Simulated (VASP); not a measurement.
Runs of VASP 6.6.1 on GaAgS2. The structure is tetragonal, space group I-42d (No. 122). The conventional cell has a = 5.754 Å, b = 5.754 Å, c = 10.295 Å, α = 90.00°, β = 90.00°, γ = 90.00°. Ag (site symmetry -4) has 4 S at 2.60 Å as nearest neighbours. Around Ga (site symmetry -4) lie 4 S at 2.24 Å. S (site symmetry 2) is surrounded by 2 Ga at 2.24 Å. 

```tsv
level	gap on the mesh (eV)	pressure (GPa)	relaxed volume (Å³/atom)	largest force (eV/Å)
PBEsol+D4	(a)	0.0	20.49	-
PBEsol+D3	1.05	0.0	20.33	0.01
PBEsol	(b)	0.0	20.93	-
PBEsol+D3(BJ)	1.05	0.1	20.30	0.01
```

Alike in all rows: task relaxation of cell and atoms; potentials or basis VASP PAW PBE potentials, release 64 (Ag, Ga_d, S); no spin polarisation; cell relaxed; k mesh 5 × 5 × 5; cutoff (eV) 600; smearing fermi-dirac 0.05 eV.

**Question.** Estimate the missing entries.

**Answer.** (a) 1.02; (b) 0.95.

Caveats: the PAW data sets were made with another functional, which shifts forces and pressure a little.

A k mesh can miss the band edges, and the runs leave out spin-orbit coupling on Ag, Ga.

Time and hardware: 4 timed runs behind this (inputs of 8 atoms) took 14 to 23 min of wall time each, on one MPI rank of Intel Xeon Platinum 8559C (Emerald Rapids). Among them: PBEsol+D3 cell relaxation, 14 min; PBEsol+D4 cell relaxation, 23 min. Each time covers all that its run computed. The hosts were shared with other jobs.
